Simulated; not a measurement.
Set up this calculation, as the native input.

```
Task                                : band structure
Functional                          : PBEsol
Potentials or basis                 : built-in PAW
Cutoff                              : 420 eV (not typed: the program's choice for these potentials)
k mesh                              : 10 × 10 × 10
Occupations                         : fermi-dirac, width 0.05 eV
Spin                                : no spin polarisation
Path                                : [["G", "X", "W", "K", "G", "L", "U", "W", "L", "K"], ["U", "X"]]
Points for each segment of the path : 14
```

Crystal: NbC (Niobocarbide).

```
Nb C
1.0
     0.00000    2.23455    2.23455
     2.23455    0.00000    2.23455
     2.23455    2.23455    0.00000
Nb C
1 1
Direct
  0.00000 0.00000 0.00000
  0.50000 0.50000 0.50000
```

The input as run:

input.yaml

```yaml
crystal:
  lattice:
    - [0.0, 2.23455, 2.23455]
    - [2.23455, 0.0, 2.23455]
    - [2.23455, 2.23455, 0.0]
  atoms:
    - { symbol: Nb, position: [0.0, 0.0, 0.0] }
    - { symbol: C, position: [0.5, 0.5, 0.5] }
hamiltonian:
  xc: pbesol
  pseudopotentials: { kind: paw }
kpoints:
  mp_grid: { grid: [10, 10, 10] }
  band_path:
    path:
      - [[0.0, 0.0, 0.0], [0.5, 0.0, 0.5], [0.5, 0.25, 0.75], [0.375, 0.375, 0.75], [0.0, 0.0, 0.0], [0.5, 0.5, 0.5], [0.625, 0.25, 0.625], [0.5, 0.25, 0.75], [0.5, 0.5, 0.5], [0.375, 0.375, 0.75]]
      - [[0.625, 0.25, 0.625], [0.5, 0.0, 0.5]]
    npoints: 14
scf:
  occupations: { method: fermi_dirac, width: 0.05 }
  n_extra_bands: 6
output:
  forces: true
  stress: true
  eigenvalues: true
  fatbands: false
  write_density: true
  write_potential: true
  elf: true
  volumetric_format: npy
```

Potentials or basis: built-in PAW.

Run with:

```console
$ dft run input.yaml --threads 2 --pin off --max-ram 5632MiB --backend cpu --events-out ev --progress --plain --runs-dir out
```

Results of the run:

- Pressure: -4.1 GPa
- Band gap on the k mesh: none (metal or under the smearing width)

Caveat: the PAW data sets come from PBE, with cores solved anew for the run's functional, which leaves a small shift of forces and pressure.

It took 1 s on 2 threads of Arm Neoverse V2 (shared host), peak memory 0.29 GiB.
